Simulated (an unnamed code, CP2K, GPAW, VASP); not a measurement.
# ZnNi: programs and potentials compared

```
Zn Ni
1.0
     2.90830    0.00000    0.00000
     0.00000    2.90830    0.00000
     0.00000    0.00000    2.90830
Zn Ni
1 1
Cartesian
  1.4542 1.4542 1.4542
  0.0000 0.0000 0.0000
```

Alike in all runs: task single point; functional LDA; k mesh 9 × 9 × 9; occupations gaussian, width 0.1 eV; collinear spin, ferromagnetic start; no spin-orbit coupling. LDA stands for any of its common fits. Pressure is positive in compression and, in plane waves, holds the error of the finite cutoff.

```csv
program and potentials,plane-wave cutoff (eV),notes,pressure (GPa),net moment per atom (μB)
"unnamed code, all-electron LAPW, scalar-relativistic",-,-,?,?
"VASP, LDA PAW files Ni, Zn, 500 eV",500,11 valence electrons an atom on average,-14.81,0.00
"CP2K, GTH_POTENTIALS Zn GTH-PADE-q12, Ni GTH-PADE-q18; TZVP-MOLOPT-PBE-GTH basis",-,atomic basis; 15 valence electrons an atom on average,-18.91,0.00
"GPAW, the program's PAW data sets (release 1.2.1) made for this functional",600,14 valence electrons an atom on average; this data set often lies off other programs,-15.60,0.00
```

Task: Estimate from the other rows what the run with the unnamed code, all-electron LAPW, scalar-relativistic gave.

Result: Pressure -15.67 GPa; net moment per atom 0.00 μB. The other rows, which needn't bracket it: pressure -18.91 to -14.81; net moment per atom 0.00.

Time and hardware:

|  | unnamed code | VASP | CP2K | GPAW |
| --- | --- | --- | --- | --- |
| wall time | 11 s | - | - | - |
| run on | 2 threads | 1 core | 1 thread | 1 thread |
| processor | Arm Neoverse V2 | AMD EPYC 7R43 (Zen 3) | Arm Neoverse V2 | Arm Neoverse V1 |
| launch command | `dft run input.yaml --threads 2 --pin off --max-ram 6144MiB --backend cpu --events-out ev --progress --plain --runs-dir out` | `mpirun -np 1 vasp_std > vasp.out` | `OMP_NUM_THREADS=1 cp2k.psmp -i znni_scf.inp -o znni_scf.out` | `OMP_NUM_THREADS=1 python run.py` |

Each time is that of a single run on a host shared with other jobs, which can slow it. A run may also have computed things that aren't shown. The unnamed code was a development build.
